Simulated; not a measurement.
# BaVO3 (Pm-3m): relaxation of cell and atoms with PBEsol

Aim: the relaxation of cell and atoms of BaVO3 with PBEsol.

Everything below comes from runs of the program. Logs are shortened: lines on timing, memory, paths and dates and some standing lists are left out, and cuts for length are marked.

### Step 1. Starting point

Symmetry: Pm-3m, No. 221, cubic system. Conventional cell: a = 3.982 Å, b = 3.982 Å, c = 3.982 Å, α = 90.00°, β = 90.00°, γ = 90.00°. Ba (site symmetry m-3m) is surrounded by 12 O at 2.82 Å. V (site symmetry m-3m) is surrounded by 6 O at 1.99 Å. Around O (site symmetry 4/mmm) lie 2 V at 1.99 Å.

The cell comes from a database or a generator and needn't be the stable form of this composition.

### Step 2. Relaxation of cell and atoms, PBEsol, collinear spin, ferromagnetic start

File input.yaml:

```yaml
crystal:
  lattice:
    - [3.982485, 0.0, 0.0]
    - [0.0, 3.982485, 0.0]
    - [0.0, 0.0, 3.982485]
  atoms:
    - { symbol: Ba, position: [0.0, 0.0, 0.0] }
    - { symbol: V, position: [0.5, 0.5, 0.5], spin: 2.0 }
    - { symbol: O, position: [0.5, 0.5, 0.0] }
    - { symbol: O, position: [0.0, 0.5, 0.5] }
    - { symbol: O, position: [0.5, 0.0, 0.5] }
hamiltonian:
  xc: pbesol
  pseudopotentials: { kind: paw }
magnetization:
  spin_polarized: true
kpoints:
  mp_grid: { grid: [5, 5, 5] }
scf:
  occupations: { method: fermi_dirac, width: 0.05 }
output:
  forces: true
  stress: true
  eigenvalues: true
relax:
  f_tol: 0.01
  max_steps: 40
  cell: { stress_tol: 0.05 }
```

Potentials or basis: built-in PAW.

Run with:

```sh
dft run input.yaml --threads 2 --pin off --max-ram 5632MiB --backend cpu --events-out ev --progress --plain --runs-dir out
```

Standard output:

```text
Warning: RAYON_NUM_THREADS=2 ignored (pool sized by the plan → 2); use --threads N
Engine: dft, aarch64-unknown-linux-gnu
Pseudopotentials: kind: paw
Pseudopotential: Ba, paw, valence charge 10, recommended cutoff 420 eV (normal), Ba.paw
Pseudopotential: V, paw, valence charge 13, recommended cutoff 420 eV (normal), V.paw
Pseudopotential: O, paw, valence charge 6, recommended cutoff 420 eV (normal), O.paw
Functional definition: PBEsol
  exchange = pbesol_x
  correlation = pbesol_c
Crystal: 5 atoms, lattice volume = 63.163 Å³
Basis set: ecut = 420 eV, 1237 PW (Γ), exchange–correlation on 54×54×54 points (8 copies of the dense FFT grid, shifted against one another)
Bands: 27, of which v1, the nominal top of the filled ones, is band 21 counted from 1 (20 counted from 0)
Symmetry: 48 space group operations
Space group: Pm-3m (ITA 221), of the structure as read, at distance tolerance 4.0e-5 Å
Magnetic group: BNS 221.92 (UNI 1594), of the structure as read, at distance tolerance 4.0e-5 Å
k-points: 10 of 125
Non-local potential: Ba, projectors of the file, l = 0: 3, l = 1: 2, l = 2: 2, l = 3: 2
Non-local potential: V, projectors of the file, l = 0: 3, l = 1: 2, l = 2: 3, l = 3: 1
Non-local potential: O, projectors of the file, l = 0: 2, l = 1: 2, l = 2: 1
PAW form: soft (Blöchl's): semilocal exchange-correlation on the pseudo side does not see the compensation charge
PAW frozen core: Ba, regenerated for the run's functional, and the local potential with it (the file was generated under x = pbe(κ = 0.804, μ = 0.2195149727645171), c = pbe(β = 0.06672455060314922))
PAW frozen core: V, regenerated for the run's functional, and the local potential with it (the file was generated under x = pbe(κ = 0.804, μ = 0.2195149727645171), c = pbe(β = 0.06672455060314922))
PAW frozen core: O, regenerated for the run's functional, and the local potential with it (the file was generated under x = pbe(κ = 0.804, μ = 0.2195149727645171), c = pbe(β = 0.06672455060314922))
PAW one-centre angular grid: Ba, 194 points (default); XC on 64 Gauss nodes
PAW one-centre angular grid: V, 590 points (default); XC on 64 Gauss nodes
PAW one-centre angular grid: O, 110 points (default); XC on 64 Gauss nodes
Initial density: superposition of atomic densities (chi_scale 0.1, normalization cell, long waves kept (reshape's long-wave potential 0.00 eV rms))
Starting moments: Σ|m| = 2 μB on 1 of 5 sites
Initial wavefunctions: pseudopotential atomic-orbital guess
Functional: x = pbesol(κ = 0.804, μ = 0.12345679012345678), c = pbesol(β = 0.046)
SCF iter   1: F=—  HF=-10437.427405 eV  |F-HF|=—  |Δ(HF+E_count)|=         —  Δρ=4.98e-2 (↑4.98e-2 ↓2.74e-2)  dr2=2.59e0  dr2_m=3.83e-1  M=1.000 μB ∫|m|=1.474 μB  β_m=0.30  ethr=3.10e-3  ⟨swp⟩=7.9  Hψ=2690  notcnv=0
Mixer restart at iter 1: flushing history
preconditioner: auto → Resta (q_TF=auto, 2.539 Å⁻¹)  ε∞=6.0  [insulator: Δε(μ)=0.457 eV  Ē_g=11.621 eV  σ=0.050 eV  W_gap=0.64  n_scr=18 (ndim 8)  ℏωp=26.0 eV  f_vac=0.000  D(μ)=1.10/eV (n_scr^D=6)  ε∞_Penn≈6.0]
spin=Collinear: Resta preconditioning applied to the charge; magnetization (m = ρ↑ − ρ↓) channel mixes plain (no charge-response kernel on spin).
SCF iter   2: F=—  HF=-10436.767794 eV  |F-HF|=—  |Δ(HF+E_count)|=   6.60e-1  Δρ=3.06e-2 (↑3.06e-2 ↓1.87e-2)  dr2=1.03e0  dr2_m=1.86e-1  M=1.000 μB ∫|m|=1.442 μB  β_m=0.54  ethr=3.10e-3  ⟨swp⟩=2.8  Hψ=966  notcnv=0  defer=22
SCF iter   3: F=—  HF=-10436.530223 eV  |F-HF|=—  |Δ(HF+E_count)|=   2.38e-1  Δρ=9.56e-3 (↑5.03e-3 ↓9.56e-3)  dr2=8.93e-2  dr2_m=1.43e-2  M=0.994 μB ∫|m|=1.309 μB  β_m=0.71  ethr=2.51e-3  ⟨swp⟩=3.2  Hψ=962  notcnv=0  defer=23
SCF iter   4: F=—  HF=-10436.631623 eV  |F-HF|=—  |Δ(HF+E_count)|=         —  Δρ=1.35e-2 (↑1.35e-2 ↓1.10e-2)  dr2=1.20e-2  dr2_m=8.42e-2  M=0.768 μB ∫|m|=0.932 μB  β_m=0.71  ethr=2.18e-4  ⟨swp⟩=3.2  Hψ=1249  notcnv=0  defer=16
Mixer restart at iter 4: flushing history
SCF iter   5: F=—  HF=-10436.618009 eV  |F-HF|=—  |Δ(HF+E_count)|=   1.36e-2  Δρ=6.21e-3 (↑3.11e-3 ↓6.21e-3)  dr2=1.07e-2  dr2_m=1.18e-2  M=0.762 μB ∫|m|=0.883 μB  β_m=0.85  ethr=2.93e-5  ⟨swp⟩=2.0  Hψ=1078  notcnv=0  defer=16
SCF iter   6: F=—  HF=-10436.619899 eV  |F-HF|=—  |Δ(HF+E_count)|=   1.89e-3  Δρ=4.29e-3 (↑4.29e-3 ↓2.33e-3)  dr2=2.15e-2  dr2_m=6.81e-4  M=0.760 μB ∫|m|=0.842 μB  β_m=0.68  ethr=2.61e-5  ⟨swp⟩=2.3  Hψ=1094  notcnv=0  defer=12
SCF iter   7: F=—  HF=-10436.617588 eV  |F-HF|=—  |Δ(HF+E_count)|=   2.31e-3  Δρ=4.01e-4 (↑4.01e-4 ↓3.34e-4)  dr2=6.78e-5  dr2_m=5.71e-5  M=0.760 μB ∫|m|=0.836 μB  β_m=0.84  ethr=2.61e-5  ⟨swp⟩=2.0  Hψ=1088  notcnv=0  defer=12
SCF iter   8: F=—  HF=-10436.618438 eV  |F-HF|=—  |Δ(HF+E_count)|=   8.50e-4  Δρ=1.21e-4 (↑1.21e-4 ↓4.63e-5)  dr2=1.08e-5  dr2_m=1.32e-6  M=0.760 μB ∫|m|=0.829 μB  β_m=0.80  ethr=1.65e-7  ⟨swp⟩=2.0  Hψ=979  notcnv=0  defer=12
SCF iter   9: F=—  HF=-10436.618436 eV  |F-HF|=—  |Δ(HF+E_count)|=   1.54e-6  Δρ=2.56e-5 (↑1.43e-5 ↓2.56e-5)  dr2=4.24e-7  dr2_m=6.79e-8  M=0.760 μB ∫|m|=0.828 μB  β_m=0.87  ethr=2.63e-8  ⟨swp⟩=2.0  Hψ=874  notcnv=0  defer=12
SCF iter  10: F=—  HF=-10436.618437 eV  |F-HF|=—  |Δ(HF+E_count)|=   4.92e-7  Δρ=1.30e-5 (↑1.30e-5 ↓1.06e-5)  dr2=3.33e-7  dr2_m=4.99e-9  M=0.760 μB ∫|m|=0.828 μB  β_m=0.93  ethr=1.03e-9  ⟨swp⟩=2.0  Hψ=941  notcnv=0  defer=12
SCF iter  11: F=—  HF=-10436.618437 eV  |F-HF|=—  |Δ(HF+E_count)|=   3.54e-8  Δρ=2.09e-6 (↑1.89e-6 ↓2.09e-6)  dr2=1.22e-8  dr2_m=4.77e-11  M=0.760 μB ∫|m|=0.828 μB  β_m=0.97  ethr=8.13e-10  ⟨swp⟩=2.5  Hψ=853  notcnv=0  defer=12
[... 66 lines left out ...]
SCF 5 converged in 7 iterations: F = -10436.746981 eV  dr2 = 6.32e-8
relax step   5: F+E_penalty+E_count = -10436.74698100 eV  Δ(F+E_penalty+E_count) = -5.603e-4 eV  max|allowed force component| = 4.481e-29 eV/Å  Δτ_max = 0.0000 Å  P = -0.001 GPa  Ω = 59.363 Å³  energy of the carried Pulay correction = +4.450e-4 eV  (7 SCF iters, dr2 threshold 3.00e-7 eV, accepted)
iter 1 solved again at ethr=1.30e-7 eV; its pass at ethr=3.10e-3 eV (dr2=5.31e-5 eV) is discarded
SCF iter   1: F=—  HF=-10436.746981 eV  |F-HF|=—  |Δ(HF+E_count)|=         —  Δρ=1.78e-6 (↑1.78e-6 ↓1.55e-6)  dr2=7.60e-9  dr2_m=4.24e-11  M=0.756 μB ∫|m|=0.796 μB  β_m=0.65  ethr=1.30e-7  ⟨swp⟩=3.6  Hψ=3924  notcnv=0
eigensolver tolerance schedule: the retry pair's looser diagonalisation over-reported the residual by 6985.61 of it (diagonalisation noise at 0.41 of the residual, at the tolerance the schedule requests for it); recorded, not acted on — ethr = c·dr2/N_el stays at c = 1.0e-1
preconditioner: auto → Kerker (q_TF=auto, 2.432 Å⁻¹)  [metal: Δε(μ)=0.069 eV  Ē_g=12.495 eV  σ=0.050 eV  W_gap=0.33  n_scr=18 (ndim 8)  ℏωp=27.7 eV  f_vac=0.000  D(μ)=1.65/eV (n_scr^D=6)]
spin=Collinear: Kerker preconditioning applied to the charge; magnetization (m = ρ↑ − ρ↓) channel mixes plain (no charge-response kernel on spin).
SCF iter   2: F=—  HF=-10436.746981 eV  |F-HF|=—  |Δ(HF+E_count)|=   3.66e-7  Δρ=7.49e-7 (↑6.12e-7 ↓7.49e-7)  dr2=2.57e-9  dr2_m=1.65e-11  M=0.756 μB ∫|m|=0.796 μB  β_m=0.65  ethr=1.85e-11  ⟨swp⟩=3.3  Hψ=1292  notcnv=0
SCF iter   3: F=—  HF=-10436.746981 eV  |F-HF|=—  |Δ(HF+E_count)|=    0.00e0  Δρ=4.79e-7 (↑3.63e-7 ↓4.79e-7)  dr2=1.02e-9  dr2_m=6.10e-12  M=0.756 μB ∫|m|=0.796 μB  β_m=0.82  ethr=6.28e-12  ⟨swp⟩=2.0  Hψ=738  notcnv=0
SCF iter   4: F=—  HF=-10436.746981 eV  |F-HF|=—  |Δ(HF+E_count)|=  6.44e-10  Δρ=3.51e-7 (↑3.51e-7 ↓3.19e-7)  dr2=1.93e-10  dr2_m=8.10e-13  M=0.756 μB ∫|m|=0.796 μB  β_m=0.85  ethr=2.49e-12  ⟨swp⟩=2.2  Hψ=911  notcnv=0
SCF iter   5: F=—  HF=-10436.746981 eV  |F-HF|=—  |Δ(HF+E_count)|=  2.67e-10  Δρ=1.71e-7 (↑1.71e-7 ↓1.51e-7)  dr2=6.58e-11  dr2_m=7.64e-14  M=0.756 μB ∫|m|=0.796 μB  β_m=0.93  ethr=1.00e-12  ⟨swp⟩=2.4  Hψ=857  notcnv=0
SCF iter   6: F=—  HF=-10436.746981 eV  |F-HF|=—  |Δ(HF+E_count)|=  7.64e-11  Δρ=6.29e-8 (↑6.28e-8 ↓6.29e-8)  dr2=1.09e-11  dr2_m=2.23e-14  M=0.756 μB ∫|m|=0.796 μB  β_m=0.96  ethr=1.00e-12  ⟨swp⟩=1.5  Hψ=560  notcnv=0
SCF iter   7: F=-10436.746981 eV  HF=-10436.746981 eV  |F-HF|=0.00e0  |Δ(HF+E_count)|=  1.82e-12  Δρ=1.12e-8 (↑1.12e-8 ↓1.09e-8)  dr2=1.54e-13  dr2_m=1.98e-15  M=0.756 μB ∫|m|=0.796 μB  ethr=1.00e-12  ⟨swp⟩=3.0  Hψ=1718  notcnv=0
SCF 6 converged in 7 iterations: F = -10436.746981 eV  dr2 = 1.54e-13
relax step   6: F+E_penalty+E_count = -10436.74698120 eV  Δ(F+E_penalty+E_count) = -2.017e-7 eV  max|allowed force component| = 5.038e-29 eV/Å  Δτ_max = 0.0000 Å  P = -0.008 GPa  Ω = 59.363 Å³  stress off target by 8.10e-3 GPa  SCF on the basis re-selected at this cell (its energy is not comparable with the rows above)  (7 SCF iters)
basis re-selected at this cell: Δ(F+E_penalty+E_count) = -2.017e-7 eV, ΔP = -0.008 GPa vs the last step (what re-selecting the basis moved, of the pressure what is left beyond the Pulay correction that the steps carried, after the strain that the cell walked since its last selection, with what the two solves' SCF thresholds leave and, on support functions, any second-order correction that the steps lacked; it is no measure of the basis error at this ecutwfc). This SCF's stress stands 8.10e-3 GPa from its target on what of the cell is left free (relax.cell.stress_tol is 5.00e-2 GPa) and its largest allowed force component is 5.04e-29 eV/Å (relax.f_tol is 1.00e-2 eV/Å): within both
SCF converged after 7 iterations
Magnetization: 0.7558 μB (20.8779 up, 20.1221 down)
Absolute magnetization: 0.7973 μB (∫|ρ↑−ρ↓|, with the PAW one-centre terms)
Spin contamination: 0.0083 ħ² per cell (⟨S²⟩ above its minimum at these occupations)
Per-site moments (μB) at R_I (Å): [(0.00016862072692840147, 1.137839853520412), (0.5787631893978731, 0.8045742763285911), (-0.0044718953387802305, 0.8045742763285915), (-0.004471895338780287, 0.8045742763285911), (-0.004471895338780343, 0.8045742763285911)]
Free energy (F): -10436.746981 eV
Harris-Foulkes:  -10436.746981 eV  (|F-HF|=0.00e0)
Internal energy: -10436.734095 eV  (E = F + TS)
E sigma→0 (E₀):  -10436.740538 eV
Entropy (-TS):   -0.012886 eV (-2.577 meV/atom)
Fermi energy:    13.039019 eV
--- Per-component energies (eV) ---
  E_band       = -140.865997
  E_kinetic    = 1032.814287
  E_local      = -2322.217392  (includes V_loc(G=0)·N_el)
  E_nonlocal   = 154.802355
  E_hartree    = 957.541749
  E_xc         = -518.525344
  E_vxc        = -585.818155  (∫ρ·V_xc dr)
  E_paw        = -6680.379942  (= ΣΔE_a)
  E_vpaw       = -335.538310  (= ΣTr[D̂ρ^β])
  E_aug_tail   = 0.007709  (compensation charges beyond the density's cutoff)
  E_ewald      = -3061.184492
  E_core_change = 0.406976  (= ΣΔE_core)
  E_smearing   = -0.012886  (= −TS)
  E_closure    = 0.000000  (closes the sum)
  Σ components = -10436.746981   (vs F -10436.746981, Δ=0.00e0)
--- Forces (eV/Å), atoms counted from 1 ---
  atom   1  Ba    -0.00000000     0.00000000    -0.00000000
  atom   2  V      0.00000000     0.00000000     0.00000000
  atom   3  O      0.00000000    -0.00000000    -0.00000000
  atom   4  O      0.00000000    -0.00000000     0.00000000
  atom   5  O     -0.00000000    -0.00000000     0.00000000
  max |Σ_I F_I| component: 7.12e-29 eV/Å
--- Stress (GPa, compression-positive) ---
       -0.008098      -0.000000       0.000000
       -0.000000      -0.008098      -0.000000
        0.000000      -0.000000      -0.008098
  P = ⅓ Tr σ = -0.0081 GPa (-0.081 kbar)
--- Band table (eV; the first three rows and the last of 20) ---
  k-point 0 ↑: bands = ["-52.7827", "-26.7106", "-26.7106", "-26.7106", "-13.2417", "-5.9656", "-5.1848", "-5.1848", "1.5280", "1.5280", "1.5280", "8.5301", "8.5301", "8.5301", "9.8347", "9.8347", "9.8347", "11.0402", "11.0402", "11.0402", "11.7968", "11.7968", "11.7968", "14.0807", "14.0807", "16.3414", "16.3414"]
  k-point 1 ↑: bands = ["-52.7826", "-26.7199", "-26.7101", "-26.7101", "-13.1791", "-6.0432", "-5.1703", "-5.1648", "1.6117", "1.6117", "1.7439", "7.8123", "8.3772", "8.3772", "9.3661", "9.3661", "9.5050", "10.1407", "10.6933", "10.6933", "11.8286", "12.6448", "12.6448", "14.0851", "15.0966", "17.0740", "17.1330"]
  k-point 2 ↑: bands = ["-52.7823", "-26.7350", "-26.7093", "-26.7093", "-13.0732", "-6.2837", "-5.1466", "-4.9839", "1.7571", "1.7571", "2.0867", "6.7751", "7.9827", "7.9827", "9.0330", "9.0330", "9.0522", "9.1969", "10.3539", "10.3539", "11.8811", "13.5598", "13.5598", "14.0897", "16.1321", "18.3463", "18.8183"]
  k-point 9 ↓: bands = ["-52.0343", "-26.0018", "-26.0017", "-26.0017", "-12.8631", "-5.2629", "-5.0745", "-5.0745", "0.7784", "0.7784", "1.0448", "6.3063", "7.0772", "7.0772", "8.3928", "8.7749", "8.7749", "10.7997", "10.7997", "10.9375", "14.8573", "14.8573", "14.8607", "18.0275", "18.0275", "18.8739", "18.9175"]
--- Relaxed structure (4 steps of the walk, 4 accepted, 2 SCFs on fresh bases) ---
  F+E_penalty+E_count = -10436.74698120 eV   max|allowed force component| = 5.038e-29 eV/Å   (the final SCF, on the basis selected at the relaxed cell)
  cell:  # Å, volume = 59.3631 Å³
    - [3.900966188259837, 1.2197556314452493e-33, -5.135813185032629e-34]
    - [1.2197556314452493e-33, 3.900966188259837, 0.0]
    - [-5.135813185032629e-34, 0.0, 3.9009661882598374]
  atoms:
    - { symbol: Ba, position: [9.873501017108735e-36, -5.289375544579634e-37, -5.0375005191255e-38] }
    - { symbol: V, position: [0.5000000000000001, 0.5000000000000001, 0.5] }
    - { symbol: O, position: [0.5000000000000001, 0.5000000000000001, -3.0225003114386707e-37] }
    - { symbol: O, position: [-2.0150002088432783e-37, 0.5000000000000001, 0.5] }
    - { symbol: O, position: [0.5000000000000001, 2.266875234328473e-37, 0.5] }
```

It took 11 s on 2 threads of Arm Neoverse V1, shared host; peak memory 0.36 GiB.

What came out:

```
Free energy                            : -10436.7470 eV
Relaxed volume                         : 11.87 Å³/atom
Relaxed cell                           : a = 3.901 Å, b = 3.901 Å, c = 3.901 Å, α = 90.00°, β = 90.00°, γ = 90.00°
Space group after relaxing (to 0.05 Å) : Pm-3m (No. 221)
Energy gained by relaxing              : 25.7 meV/atom
Ionic steps                            : 6
Pressure after relaxing                : 0.0 GPa
Band gap on the k mesh                 : none (metal or under the smearing width)
Net moment                             : 0.76 μB per cell
Absolute moment                        : 0.80 μB per cell
Site moments                           : Ba +0.00; V +0.58; O -0.00 μB
```

The path:
```csv
step,energy change (eV),largest force (eV/Å),volume (Å³)
1,0.0000,0.0000,63.16
2,-0.1392,0.0000,59.43
3,-0.1391,0.0000,59.47
4,-0.1280,0.0000,59.47
5,-0.1285,0.0000,59.36
6,-0.1285,0.0000,59.36
```

Final structure:
```
Ba V O
1.0
     3.90097    0.00000    0.00000
     0.00000    3.90097    0.00000
     0.00000    0.00000    3.90097
Ba V O
1 1 3
Cartesian
  0.0000 0.0000 0.0000
  1.9505 1.9505 1.9505
  1.9505 1.9505 0.0000
  0.0000 1.9505 1.9505
  1.9505 0.0000 1.9505
```

Caveat: the plane-wave basis is chosen anew once the cell has moved, so the energies of steps on either side of that aren't comparable; the pressure holds a Pulay correction of +0.7 GPa for the finite cutoff; semilocal functionals often make such compounds metallic where correlation or magnetic order opens a gap, which also shifts bond lengths; the PAW data sets come from PBE, with cores solved anew for the run's functional, which leaves a small shift of forces and pressure. With open d or f shells a metallic result of PBEsol can be an artefact of self-interaction; +U or a hybrid may open a gap.
